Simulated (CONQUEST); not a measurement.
The system is KNbO3.

```
Nb K O
1.0
     4.02918    0.00000    0.00000
     0.00000    4.02918    0.00000
     0.00000    0.00000    4.02918
Nb K O
1 1 3
Direct
  0.51247 0.49171 0.50158
  0.99458 0.00732 0.99452
  0.00112 0.49923 0.49539
  0.50695 0.00003 0.51463
  0.50330 0.50186 0.00011
```

The cell comes from a database or a generator and needn't be the stable form of this composition.

The cell isn't the ideal one: atoms moved at random, drawn with an rms of 0.05 Å.

Base run:

- Program: CONQUEST 1.3
- Functional: PBE
- Potentials or basis: PseudoDojo NC PBE, SZ, grid cutoff 150 Ha
- k mesh: 7 × 7 × 7
- Occupations: fermi-dirac, width 0.05 eV
- Spin: no spin polarisation

Its results: band gap on the k mesh 0.58 eV, indirect (least direct gap 0.98 eV); pressure 6.1 GPa; largest force 0.406 eV/Å.

Question: The run is repeated on the same cell with these changes: potentials or basis from PseudoDojo NC PBE, SZ, grid cutoff 150 Ha to PseudoDojo NC PBE, DZP, multi-site functions of range 3 bohr, grid cutoff 150 Ha. What comes out?

Answer: Band gap on the k mesh 0.57 eV, direct; pressure 1.8 GPa; largest force 0.395 eV/Å.

Caveats: an odd mesh through Γ misses points on the zone boundary, where band edges often lie; the basis of atomic orbitals isn't converged, which shifts pressures, moduli and gaps; the atomic basis is small (some runs); multi-site functions contract the basis, which raises the energy a little and makes forces and stress less exact (some runs).

Of two timed runs behind this (PBE single point), the shorter needed 57 s of wall time and the longer 3 min, on one thread of Intel Xeon Platinum 8488C (Sapphire Rapids). Launch command: `OMP_NUM_THREADS=1 Conquest`. The hosts were shared with other jobs.
